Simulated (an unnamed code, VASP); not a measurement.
PbF2: VASP beside the unnamed code

The input INCAR:

```
PREC = Accurate
ENCUT = 600
EDIFF = 1E-6
ISMEAR = 0
SIGMA = 0.02
LREAL = False
LASPH = True
NELM = 80
ALGO = Normal
ISIF = 3
LWAVE = False
LCHARG = False
GGA = PE
IVDW = 12
IBRION = 2
NSW = 100
EDIFFG = -0.005
```

File KPOINTS:

```
regular mesh
0
Gamma
  8 8 8
```

The input POSCAR:

```
PbF2
1.0
    0.0000000000      2.9698500000      2.9698500000
    2.9698500000      0.0000000000      2.9698500000
    2.9698500000      2.9698500000      0.0000000000
Pb F
1 2
Direct
    0.0000000000      0.0000000000      0.0000000000
    0.2500000000      0.2500000000      0.2500000000
    0.7500000000      0.7500000000      0.7500000000
```

Input for the unnamed code:

```yaml
crystal:
  lattice:
    - [0.0, 2.96985, 2.96985]
    - [2.96985, 0.0, 2.96985]
    - [2.96985, 2.96985, 0.0]
  atoms:
    - { symbol: Pb, position: [0.0, 0.0, 0.0] }
    - { symbol: F, position: [0.25, 0.25, 0.25] }
    - { symbol: F, position: [0.75, 0.75, 0.75] }
basis:
  ecutwfc: 420
kpoints:
  mp_grid: { grid: [8, 8, 8] }
hamiltonian:
  xc: pbe
  dispersion: d3bj
scf:
  occupations: { method: gaussian, width: 0.02 }
output:
  forces: true
  stress: true
  eigenvalues: true
relax:
  adjacent_minimum: "off"
  f_tol: 0.005
  max_steps: 80
  cell: { stress_tol: 0.05 }
```

Alike in both runs: task relaxation of cell and atoms; functional PBE; dispersion D3(BJ); k mesh 8 × 8 × 8; occupations gaussian, width 0.02 eV; no spin polarisation.

```csv
,VASP,unnamed code
version,VASP 6.6.1,unnamed code
potentials or method,"VASP PAW PBE potentials, release 64 (Pb_d, F)","scalar-relativistic, plane waves, PAW"
plane-wave cutoff (eV),600,420
valence electrons in the cell,28,28
```

```tsv
	VASP	unnamed code	unnamed code less VASP
gap on the k mesh at the Fermi level, each at its own relaxed structure (eV)	4.42	4.42	+0.003
relaxed volume (Å³/atom)	17.60	17.66	+0.060
relaxed cell length with the largest relative difference (Å)	4.211	4.216	+0.0047
```

The unnamed code warned: «relaxed_geometry_near_dispersion_switch».

Caveats: spin-orbit coupling is left out, which as a rule narrows the gap of such compounds by several tenths of an eV. A k mesh can miss the band edges. Zero-point motion and thermal expansion aren't in these numbers.

Cost of the runs:

- unnamed code: 19 s of wall time on 1 thread of an Arm Neoverse N1, started by `dft run input.yaml --threads 1 --pin off --max-ram 1228MiB --backend cpu --events-out ev --progress --plain --runs-dir out`.

Each run was timed once on a shared host, so it is rough. The unnamed code's time covers its whole relaxation, of 6 steps. The unnamed code was a development build. These times show the scale of the cost.
